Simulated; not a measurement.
Field gradients against strain in CsH

```xyz
2
Lattice="0.0000 3.1880 3.1880 3.1880 0.0000 3.1880 3.1880 3.1880 0.0000" Properties=species:S:1:pos:R:3 pbc="T T T"
Cs    0.0000    0.0000    0.0000
H     3.1880    3.1880    3.1880
```

Atom numbers follow the list: Cs1, H2.

The cell is COD entry 9008622, as deposited and not checked against the literature; nothing was relaxed.

These are results of an electronic-structure code, DFT, PBEsol, all-electron PAW with datasets made for the crystal, scalar-relativistic, not measurements.

Numerical set-up: a Γ-centred 8×8×8 k mesh, Fermi–Dirac smearing of 0.03 eV, cutoff 180 eV (chosen by the program for this cell), no spin polarisation.

The strain is applied along the Cartesian axes of the cell as listed (γ is the engineering shear, twice εxy = εyz = εzx). Fractional coordinates are held (clamped ions).

The columns are Cartesian components of the electric field gradient at the nuclei, in 10²¹ V/m².

Spin–orbit coupling is left out, which moves gradients at and beside heavy atoms by some per cent and at worst by a factor of two.

Only quantities that a quadratic follows smoothly over the whole series are listed; rougher ones are left out.

```tsv
γ	Vxy at Cs1
-0.0200	0.68
-0.0100	0.34
0.0000	0.00
0.0200	-0.71
```

(1) Fit the series and give the gradient–strain slopes.

(2) One run, at γ = 0.0100, is withheld. Predict its row.

## Answers

(1) Least-squares fits y = p0 + p1 x + p2 x² to the rows give Vxy at Cs1: p1 = -34.7, p2 = -34. The slopes p1 are in 10²¹ V/m² per unit strain, for clamped ions.

(2) The fits give -0.35; the run gave -0.35.

Run times: 5 timed runs behind this (inputs of 2 atoms) took 4.2 to 6 s of wall time each (median 4.2 s), on one thread of Arm Neoverse V2 or Intel Xeon 6975P-C (Granite Rapids). Launch command: `dft run input.yaml --threads 1 --pin off --max-ram 3072MiB --backend cpu --events-out ev --progress --plain --runs-dir out`. The hosts were shared, and the program was a development build.
